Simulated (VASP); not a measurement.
Here is a VASP 6.6.1 calculation.

INCAR

```
PREC = Accurate
ENCUT = 520
EDIFF = 1E-7
ISMEAR = -1
SIGMA = 0.05
LREAL = F
LASPH = T
NELM = 100
ALGO = Normal
ISIF = 2
LWAVE = F
LCHARG = T
GGA = PE
LELF = T
LVHAR = T
NBANDS = 19
```

The input KPOINTS:

```
Automatic mesh
0
Gamma
  10 10 10
```

POSCAR

```
NbAl3
1.0
   -1.9169829227      1.9169829227      4.2924503537
    1.9169829227     -1.9169829227      4.2924503537
    1.9169829227      1.9169829227     -4.2924503537
Nb Al
1 3
Direct
    0.0000000000      0.0000000000      0.0000000000
    0.2500000000      0.7500000000      0.5000000000
    0.7500000000      0.2500000000      0.5000000000
    0.5000000000      0.5000000000      0.0000000000
```

Potentials or basis: VASP PAW PBE potentials, release 64 (Nb_sv, Al).

Launch:

```bash
$ cat potpaw_PBE.64/Nb_sv/POTCAR potpaw_PBE.64/Al/POTCAR > POTCAR
$ mpirun -np 1 vasp_std > vasp.out
```

Predict the band gap on the k mesh.

none (metal or under the smearing width).

Predict the pressure.

1.9 GPa.

Stress tensor (GPa, compression positive):
```
1.80 0.00 0.00
0.00 1.80 0.00
0.00 0.00 1.97
```

Cost: the PBE single point behind this (4 atoms in its input) needed 2.9 min on one MPI rank of Intel Xeon Platinum 8488C (Sapphire Rapids). The host was shared, so the time is rough.
